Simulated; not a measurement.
# Migration of O in HfS$_{2}$

These are results of DFT PBE+D3(BJ), scalar-relativistic, plane waves, PAW, not measurements. (420 eV cutoff, 3×3×3 k-mesh, Gaussian smearing of 0.02 eV, no spin polarisation)

Host crystal, relaxed:

```
Hf S
1.0
     3.60586    0.00000    0.00000
    -1.80293    3.12277    0.00000
     0.00000    0.00000    5.77039
Hf S
1 2
Direct
  0.00000 0.00000 0.00000
  0.66667 0.33333 0.74761
  0.33333 0.66667 0.25239
```

In a supercell of 12 host sites, interstitial O hops to an equivalent place, moving 3.61 Å between the relaxed ends. Climbing-image nudged elastic band at fixed cell with images 0 (start) to 6 (end), the path measured over all atoms, converged to 0.05 eV/Å; the order of the saddle wasn't checked, and the small cell leaves errors of about a tenth of an eV.

Supercell rows in host cell vectors: 0 -1 1; 0 -1 -1; 2 2 0. O was set at (0.000, 0.000, 0.500) of the host cell.

At the relaxed start O has 2 Hf at 2.00 Å, 2 S at 2.77 Å, 4 S at 2.93 Å.

Spin-orbit coupling is left out, which matters for the bands and energies of heavy elements.

(1) What barrier does the band give, and what surrounds the atom at the top?

Results:

(1) 0.99 eV at image 3, where O has 2 S at 1.82 Å, 1 S at 3.10 Å, 3 S at 3.11 Å. An image lies below the start, so the start isn't the lowest place along this path.

Cost: 1 run of about 59 core-minutes, on Arm Neoverse V2 (shared hosts).